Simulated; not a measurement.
This input for LaRh3B2 was spoiled on purpose:

```yaml
crystal:
  lattice:
    - [5.476409742371, 0.0, 0.0]
    - [-2.738204871185, 4.742709958425, 0.0]
    - [0.0, 0.0, 3.1514241733]
  atoms:
    - { symbol: La, position: [0.0, 0.0, 0.0] }
    - { symbol: B, position: [0.3333333333333, 0.6666666666667, 0.0] }
    - { symbol: B, position: [0.6666666666667, 0.3333333333333, 0.0] }
    - { symbol: Rh, position: [0.5, 0.0, 0.5] }
    - { symbol: Rh, position: [0.5, 0.5, 0.5] }
    - { symbol: Rh, position: [0.0, 0.5, 0.5] }
basis:
  ecutwfc: 500
  ecutrho_ratio: 4
kpoints:
  mp_grid: { grid: [1, 1, 1] }
hamiltonian:
  xc: r2scan
scf:
  occupations: { method: gaussian, width: 0.05 }
  max_iter: 80
output:
  forces: true
  stress: true
```

Launched as:
```sh
dft run input.yaml --threads 4 --pin off --max-ram 7168MiB --backend cpu --events-out ev --progress --plain --runs-dir out
```

What the program printed:

SCF trace (energy estimate counted from the last row):
```tsv
iteration	ΔE (eV)	density residual (eV)
1	-0.353	3.17e0
2	-0.177	1.16e0
3	-2.0e-03	2.64e-1
4	-0.009	6.51e-2
5	-0.006	4.40e-2
6	-3.6e-03	4.87e-2
7	-1.5e-03	1.79e-2
8	-9.0e-05	3.01e-3
9	1.5e-05	1.67e-4
10	-1.2e-05	2.91e-5
11	0.000	4.34e-6
12	0.000	1.54e-7
13	0.000	5.02e-9
```

```
SCF 1 converged in 13 iterations: F = -25823.482011 eV  dr2 = 5.02e-9
SCF converged after 13 iterations
Free energy (F): -25823.482011 eV
E sigma→0 (E₀):  -25823.471541 eV
Entropy (-TS):   -0.020941 eV (-3.490 meV/atom)
Fermi energy:    18.480076 eV
--- Forces (eV/Å), atoms counted from 1 ---
  atom   1  La     0.00000000     0.00000000     0.00000000
  atom   2  B      0.00000000     0.00000000     0.00000000
  atom   3  B      0.00000000     0.00000000     0.00000000
  atom   4  Rh     0.00000000     0.00000000     0.00000000
  atom   5  Rh     0.00000000     0.00000000     0.00000000
  atom   6  Rh     0.00000000     0.00000000     0.00000000
--- Stress (GPa, compression-positive) ---
       15.689828       0.000000       0.000000
        0.000000      15.689828       0.000000
        0.000000       0.000000      26.353569
  P = ⅓ Tr σ = 19.2444 GPa (192.444 kbar)
```

Problem. What is wrong with it?

Solution. One k-point for a small cell. Against the sound input: kpoints.mp_grid.grid: [6, 6, 10] → [1, 1, 1] (the cap on iterations is only a precaution).

The run converged all the same; its pressure of 19 GPa shows the fault against the sound run's. Its energy lies 748 meV/atom from the sound one. It ran for 1.2 s on 4 threads of Arm Neoverse V1 (shared host), peak memory 0.48 GiB. The run before the change (r²SCAN, 500 eV, 6×6×10 mesh) gave:

```tsv
run	P (GPa)	gap on the mesh (eV)	cell moment (μB)	largest force component (eV/Å)
sound	0.0	metal	–	0.000
spoiled	19.2	0.13	–	0.000
```

The chain of runs began from a cell as deposited in COD, expanded in volume.
